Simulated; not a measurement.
**GaP: from supercell energies to defect levels (Sb on the Ga site)**

Level of theory: DFT PBE, scalar-relativistic, plane waves, PAW. Settings: 420 eV cutoff, 2×2×2 k-mesh, shifted by half a step, Gaussian smearing of 0.01 eV, collinear spin in charge +1 alone.

Host crystal, relaxed:

```
Ga P
1.0
     3.88110    0.00000    0.00000
    -1.94055    3.36113    0.00000
     0.00000    0.00000    6.39383
Ga P
2 2
Cartesian
  1.9405 1.1204 3.1966
  0.0000 2.2408 -0.0003
  1.9405 1.1204 5.5885
  0.0000 2.2408 2.3916
```

The Sb on the Ga site was set at (0.667, 0.333, 0.500) of the host cell, in a supercell of 36 sites (751 Å³), relaxed at fixed cell in each charge q, from a start with the atoms near it displaced at random. The host's Kohn–Sham gap is 1.29 eV and its static dielectric constant 12.4 (mean). For each charge: the supercell's free energy over the neutral one with q electrons exchanged at the valence band top, F(q) − F(0) + qE_v; the image-charge term; and the term that aligns the potential far from the defect with the host's.

Spin-orbit coupling is left out, which matters for the bands and energies of heavy elements.

```tsv
q	F(q) − F(0) + qE_v (eV)	image charge (eV)	alignment (eV)
+2	-2.120	0.727	0.363
+1	-1.134	0.182	0.197
0	0.000	0.000	0.000
```

Add the terms and find the levels between neighbouring charges, ε(q/q′) = [A(q′) − A(q)]/(q − q′), with and without the two corrections.

A(q): -1.031 eV for +2, -0.755 eV for +1, 0.000 eV for 0.
| level | corrected (eV over E_v) | uncorrected (eV) |
| --- | --- | --- |
| (+2/+1) | 0.28 | 0.99 |
| (+1/0) | 0.75 | 1.13 |

As a check, a point charge in a simple cubic cell of this volume has q²αe²/(2εL) = 0.181 q² eV (e² = 14.40 eV Å, α = 2.837, L = 9.09 Å); the shape of the real cell and the anisotropy of ε can change it somewhat. The term grows as q², so it pushes donor levels down and acceptor levels up.

Which of these charges is lowest with the Fermi level at the valence band top, at mid-gap and at the conduction band bottom?

The line A(q) + qE_F that lies lowest gives the charge: +2 at E_F = 0.00 eV, +1 at E_F = 0.64 eV, 0 at E_F = 1.29 eV. In charge +1 the cell has partly filled levels, from a carrier spread over the host's bands, a defect level that the small cell broadens into a band, or a degenerate defect level, so the levels beside it are doubtful. Charges beyond those computed could lie lower near the band edges.

The neutral defect forms at 2.75 eV with atoms taken from and returned to the elements. What are the formation energies at those three Fermi levels, and what share of sites would hold the defect at 1200 K with E_F at mid-gap, if the host still stood at that temperature?

E_f = E_f(0) + A(q) + qE_F = 1.72, 2.64, 2.75 eV. In the dilute limit the share is exp(−E_f/k_BT) = exp(−2.643/0.1034) = 7.9×10⁻¹², leaving out degeneracy and vibrational entropy. Both elements stand at their elemental potentials, a limit that the host or competing compounds often put out of reach. The small cell and the narrow Kohn–Sham gap leave errors of tenths of an eV or more, which change the share by orders of magnitude.

This wurtzite form isn't the usual stable structure of the compound.

Cost: 7 of the runs behind this (inputs of 2 to 36 atoms) took 5.6 s to 6.4 min of wall time each (median 28 s), on 1 to 4 threads of Arm Neoverse V1 or Arm Neoverse V2 (where recorded). Among them: PBE single point, 12 s on 4 threads; PBE relaxation (3 runs), 2.2 to 6.4 min each on 4 threads. Launch command of the longest: `dft run input.yaml --threads 4 --pin off --max-ram 10240MiB --backend cpu --events-out ev --progress --plain --runs-dir out`. This isn't a like-for-like benchmark. Some machines were shared, so the times are rough. The program was a development build.
